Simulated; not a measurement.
Ionic part of the dielectric constant of GaP at 2 GPa, mode by mode

All numbers below come from DFT LDA, scalar-relativistic, plane waves, PAW. Settings: 420 eV plane-wave cutoff, Γ-centred 10×10×10 mesh, fixed occupations. No spin polarisation. Phonons by linear response, acoustic sum rule imposed.

It takes space group F-43m (No. 216, cubic). Conventional cell: a = 5.353 Å, b = 5.353 Å, c = 5.353 Å, α = 90.00°, β = 90.00°, γ = 90.00°. Ga (site symmetry -43m) has 4 P at 2.32 Å as nearest neighbours. Around P (site symmetry -43m) lie 4 Ga at 2.32 Å.

The run warned that the force constants aren't converged on this k mesh, so the frequencies and all that is formed from them are rough.

The primitive cell has V = 38.36 Å³ and ε∞,yy = 10.499. Each polar mode adds Δε = (4.92064×10⁷/V)·S/ν² along y, with S its oscillator strength in e²/amu, ν in cm⁻¹ and V in Å³.

Task: From these modes, find each Δε and ε0,yy.
| ν (cm⁻¹) | S_yy (e²/amu) |
| --- | --- |
| 374.3 | 0.189 |

Result:
```json
{"ν (cm⁻¹)": "374.3", "Δε": "1.73"}
```

The sum is 1.731, so ε0,yy = 12.23; the run's tensor has 12.23.

Task: Where do the longitudinal modes lie for a wave vector along y?

Result: At 404 cm⁻¹. The Lyddane–Sachs–Teller product Π(ν_LO/ν_TO)² = 1.16 matches ε0/ε∞ = 1.16.

Cost: 1 run of about 0.43 core-minutes, on AMD EPYC 9R45 (Zen 5) (shared hosts).

The static dielectric response of GaP is mainly electronic: the lattice adds only 1.73 to an ε∞ of 10.499. This reflects largely covalent sp³ bonding, in which the polar optical displacement carries a modest dipole, and stiff bonds that limit the displacement a field can induce. With two atoms in the primitive cell, there is only one optical branch set, so the whole ionic term comes from the relative motion of the Ga and P sublattices.

The same dipole produces the macroscopic field that lifts the longitudinal mode above the transverse one, with the electronic screening limiting the shift. The calculated ε∞ is higher than the established experimental value, as is usual for LDA, probably because its too-small band gap makes the electrons too polarisable. That excess screening would also tend to narrow the longitudinal–transverse splitting.

The Lyddane–Sachs–Teller agreement shows that the frequencies, oscillator strength and dielectric constants are mutually consistent, but it is no independent test of their accuracy, since an error in the transverse frequency would pass through both sides.
